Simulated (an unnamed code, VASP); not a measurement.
**Two plane-wave programs on Ti2O**

```
CELL_PARAMETERS angstrom
2.91940 0.00000 0.00000
-1.45970 2.52827 0.00000
0.00000 0.00000 4.71300
ATOMIC_POSITIONS crystal
Ti 0.33333 0.66667 0.72126
Ti 0.66667 0.33333 0.27874
O 0.00000 0.00000 0.00000
```

Alike in both runs: task relaxation of cell and atoms; functional r2SCAN; dispersion D3(BJ); k mesh 10 × 10 × 6; occupations fermi-dirac, width 0.05 eV; no spin polarisation.

|  | VASP | unnamed code |
| --- | --- | --- |
| version | VASP 6.6.1 | unnamed code |
| potentials or method | VASP PAW PBE potentials, release 64 (Ti_sv, O) | unnamed-code PAW |
| plane-wave cutoff (eV) | 600 | 500 |
| valence electrons in the cell | 30 | 30 |

The unnamed code gave:

| Property | Result |
| --- | --- |
| gap on the k mesh at the Fermi level, each at its own relaxed structure (eV) | none |
| relaxed volume (Å³/atom) | 11.92 |
| relaxed cell length with the largest relative difference (Å) | 4.794 |
| energy change over the relaxation (meV/atom) | -23 |

**Question.** Which values does VASP return?

**Answer.** gap on the k mesh at the Fermi level, each at its own relaxed structure (eV): none; relaxed volume (Å³/atom): 11.98; relaxed cell length with the largest relative difference (Å): 4.804; energy change over the relaxation (meV/atom): -23.

A gap of «none» marks a metal or a gap that the smearing closes.

Caveats: semilocal functionals often make such compounds metallic where correlation or magnetic order opens a gap, which also shifts bond lengths; pairwise dispersion overbinds metals, which lowers pressure and volume; the PAW data sets were made with another functional, which shifts forces and pressure a little (VASP); the plane-wave basis is chosen anew once the cell has moved, so the energies of steps on either side of that aren't comparable (unnamed code); the PAW data sets come from PBE, with cores solved anew for the run's functional, which leaves a small shift of forces and pressure (unnamed code); the dispersion damping was fitted for another functional or another form of the correction (unnamed code). Zero-point motion and thermal expansion aren't in these numbers.

How long it took:

|  | VASP | unnamed code |
| --- | --- | --- |
| wall time | not given | 23 s |
| run on | 1 core | 2 threads |
| processor | AMD EPYC 7R43 (Zen 3) | Arm Neoverse V1 |
| launch command | `mpirun -np 1 vasp_std > vasp.out` | `dft run input.yaml --threads 2 --pin off --max-ram 5632MiB --backend cpu --events-out ev --progress --plain --runs-dir out` |

Each run was timed once on a shared host, so it is rough. The unnamed code's time covers its whole relaxation, of 6 steps. The unnamed code was a development build. These times show the scale of the cost.
